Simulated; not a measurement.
Geometry optimisation: input, command and trajectory.

```yaml
crystal:
  lattice:
    - [4.271, 0.0, 0.0]
    - [0.0, 4.722, 0.0]
    - [0.0, 0.0, 2.835]
  atoms:
    - { symbol: Fe, position: [0.252951, 0.658748, 0.0], spin: 1.73 }
    - { symbol: Fe, position: [0.747049, 0.341252, 0.0], spin: 1.73 }
    - { symbol: Fe, position: [0.247049, 0.158748, 0.5], spin: 1.73 }
    - { symbol: Fe, position: [0.752951, 0.841252, 0.5], spin: 1.73 }
    - { symbol: C, position: [0.0, 0.0, 0.0], spin: -0.12 }
    - { symbol: C, position: [0.5, 0.5, 0.5], spin: -0.12 }
basis:
  ecutwfc: 420
kpoints:
  mp_grid: { grid: [8, 8, 12] }
hamiltonian:
  xc: pbe
scf:
  occupations: { method: gaussian, width: 0.1 }
output:
  forces: true
  stress: true
  eigenvalues: true
  populations: true
magnetization:
  spin_polarized: true
relax:
  adjacent_minimum: "off"
  f_tol: 0.01
  max_steps: 40
```

```bash
dft run input.yaml --threads 2 --pin off --max-ram 5120MiB --backend cpu --events-out ev --progress --plain --runs-dir out
```

Computed with an electronic-structure code, DFT PBE, scalar-relativistic, plane waves, PAW.

Of 4 frames 3 are shown, positions in Å and forces in eV/Å; the SCF threshold varies from step to step.

```xyz
6
Lattice="4.2710 0.0000 0.0000 0.0000 4.7220 0.0000 0.0000 0.0000 2.8350" Properties=species:S:1:pos:R:3:forces:R:3 pbc="T T T" step=1 free_energy_over_end_meV_per_atom=0.21
Fe    1.0804    3.1106    0.0000   -0.0137   -0.0591    0.0000
Fe    3.1906    1.6114    0.0000    0.0137    0.0591    0.0000
Fe    1.0551    0.7496    1.4175    0.0137   -0.0591    0.0000
Fe    3.2159    3.9724    1.4175   -0.0137    0.0591    0.0000
C     0.0000    0.0000    0.0000    0.0000    0.0000    0.0000
C     2.1355    2.3610    1.4175    0.0000    0.0000    0.0000
6
Lattice="4.2710 0.0000 0.0000 0.0000 4.7220 0.0000 0.0000 0.0000 2.8350" Properties=species:S:1:pos:R:3:forces:R:3 pbc="T T T" step=2 free_energy_over_end_meV_per_atom=0.11
Fe    1.0784    3.1080    0.0000   -0.0071   -0.0440    0.0000
Fe    3.1926    1.6140    0.0000    0.0071    0.0440    0.0000
Fe    1.0571    0.7470    1.4175    0.0071   -0.0440    0.0000
Fe    3.2139    3.9750    1.4175   -0.0071    0.0440    0.0000
C     0.0000    0.0000    0.0000    0.0000    0.0000    0.0000
C     2.1355    2.3610    1.4175    0.0000    0.0000    0.0000
6
Lattice="4.2710 0.0000 0.0000 0.0000 4.7220 0.0000 0.0000 0.0000 2.8350" Properties=species:S:1:pos:R:3:forces:R:3 pbc="T T T" step=4 free_energy_over_end_meV_per_atom=0.00
Fe    1.0744    3.1011    0.0000    0.0006    0.0000    0.0000
Fe    3.1966    1.6209    0.0000   -0.0006    0.0000    0.0000
Fe    1.0611    0.7401    1.4175   -0.0006    0.0000    0.0000
Fe    3.2099    3.9819    1.4175    0.0006    0.0000    0.0000
C     0.0000    0.0000    0.0000    0.0000    0.0000    0.0000
C     2.1355    2.3610    1.4175    0.0000    0.0000    0.0000
```

Time: 94 s on 2 threads of Arm Neoverse V2 (shared host), peak memory 0.93 GiB.

Only parallel moments were tried here.